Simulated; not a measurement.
# Mo₃WC₄: course of a relaxation

All numbers below come from DFT r2SCAN, scalar-relativistic, plane waves, PAW. Settings: 500 eV cutoff, 10×10×8 k-mesh, Gaussian smearing of 0.10 eV, no spin polarisation.

What was changed: 3 of 4 W sites taken by Mo, cell and atoms relaxed.

Spin–orbit coupling is left out, which can shift energies with elements as heavy as these.

Command:

```bash
dft run input.yaml --threads 1 --pin off --max-ram 2560MiB --backend cpu --events-out ev --progress --plain --runs-dir out
```

Input:

```yaml
crystal:
  lattice:
    - [-1.4558248117, 2.5215625408, -2.8219239599]
    - [1.4558248117, -2.5215625408, -2.8219239599]
    - [-4.3674744352, -2.5215625408, 0.0]
  atoms:
    - { symbol: Mo, position: [0.75, 0.25, 0.5] }
    - { symbol: W, position: [0.25, 0.75, 0.5] }
    - { symbol: Mo, position: [0.0, 0.0, 1.0] }
    - { symbol: Mo, position: [0.5, 0.5, 1.0] }
    - { symbol: C, position: [1.0, 0.5, 0.1666666667] }
    - { symbol: C, position: [0.5, 1.0, 0.1666666667] }
    - { symbol: C, position: [0.25, 0.25, 0.6666666667] }
    - { symbol: C, position: [0.75, 0.75, 0.6666666667] }
basis:
  ecutwfc: 500
kpoints:
  mp_grid: { grid: [10, 10, 8] }
hamiltonian:
  xc: r2scan
scf:
  occupations: { method: gaussian, width: 0.1 }
output:
  forces: true
  stress: true
  eigenvalues: true
relax:
  adjacent_minimum: "off"
  f_tol: 0.015
  max_steps: 60
  cell: { stress_tol: 0.15 }
```

F is the free energy. Steps run on the plane waves of an earlier cell, but the last one, and at times one on the way, on a freshly chosen basis, so a repeated geometry can differ a little in energy.

Steps:

```
step F − F(1) (eV) largest force component (eV/Å) V (Å³/atom) P (GPa)
   1         0.0000                           0.111       10.359    -0.06
   2        -0.0009                           0.092       10.356     0.07
   3        -0.0016                           0.009       10.358     0.00
   4        -0.0016                           0.009       10.358     0.00
```

Relaxed structure:

```
CELL_PARAMETERS angstrom
-1.45618 2.52219 -2.82194
1.45618 -2.52219 -2.82194
-4.36599 -2.52071 0.00000
ATOMIC_POSITIONS crystal
Mo 0.75000 0.25000 0.49913
W 0.25000 0.75000 0.50035
Mo 0.99971 0.00029 0.00036
Mo 0.50029 0.49971 0.00036
C 0.00065 0.50065 0.16752
C 0.49935 0.99935 0.16752
C 0.25000 0.25000 0.66571
C 0.75000 0.75000 0.66571
```

Symmetry: Cmm2, No. 35, orthorhombic system. The conventional cell has a = 5.644 Å, b = 5.825 Å, c = 5.041 Å, α = 90.00°, β = 90.00°, γ = 90.00°. Around Mo (site symmetry mm2) lie 6 C at 2.19 Å. W (site symmetry mm2) has 6 C at 2.19 Å as nearest neighbours. Around Mo (site symmetry m) lie 6 C at 2.19 to 2.20 Å. C (site symmetry m) is surrounded by 5 Mo at 2.19 to 2.20 Å and 1 W at 2.19 Å. C (site symmetry 2) has 2 W at 2.19 Å and 4 Mo at 2.19 to 2.20 Å as nearest neighbours.

The run converged. Time: 8.7 min on 1 thread of Arm Neoverse V1, on a shared host, peak memory 0.86 GiB.